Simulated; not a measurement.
A plane-wave DFT run (scalar-relativistic PAW potentials unless the input names others): input and command.

```yaml
crystal:
  lattice:
    - [1.9850550545, -1.9850550545, 0.0]
    - [1.9850550545, 0.0, -1.9850550545]
    - [8.5175704871, 8.5175704871, 8.5175704871]
  atoms:
    - { symbol: pt, position: [0.6666666667, 0.6666666667, 0.077669176] }
    - { symbol: Pt, position: [0.0, 0.0, 0.8545163053] }
    - { symbol: Pt, position: [0.3333333333, 0.3333333333, 0.2330386019] }
    - { symbol: Pt, position: [0.6666666667, 0.6666666667, 0.5437774536] }
    - { symbol: Pt, position: [0.0, 0.0, 0.3884080277] }
    - { symbol: Pt, position: [0.3333333333, 0.3333333333, 0.6991468794] }
basis:
  ecutwfc: 420
kpoints:
  mp_grid: { grid: [24, 24, 5] }
hamiltonian:
  xc: pbe
scf:
  occupations: { method: gaussian, width: 0.15 }
  max_iter: 100
output:
  forces: true
  eigenvalues: true
  stress: true
```

```bash
dft run input.yaml --threads 2 --pin off --max-ram 5120MiB --backend cpu --events-out ev --progress --plain --runs-dir out
```

Task: What is wrong with this input?

Result: The program refuses it, because of an unknown element (crystal.atoms[0].symbol: "Pt" → "pt"). With the sound run's settings it is accepted.

Abridged log:
```
Error: YAML parse error: error: line 7 column 17: `pt` is not an element symbol (H … Og, case-exact)
 --> <input>:7:17
  |
5 |     - [8.5175704871, 8.5175704871, 8.5175704871]
6 |   atoms:
7 |     - { symbol: pt, position: [0.6666666667, 0.6666666667, 0.077669176] }
  |                 ^ `pt` is not an element symbol (H … Og, case-exact)
8 |     - { symbol: Pt, position: [0.0, 0.0, 0.8545163053] }
9 |     - { symbol: Pt, position: [0.3333333333, 0.3333333333, 0.2330386019] }
  |
```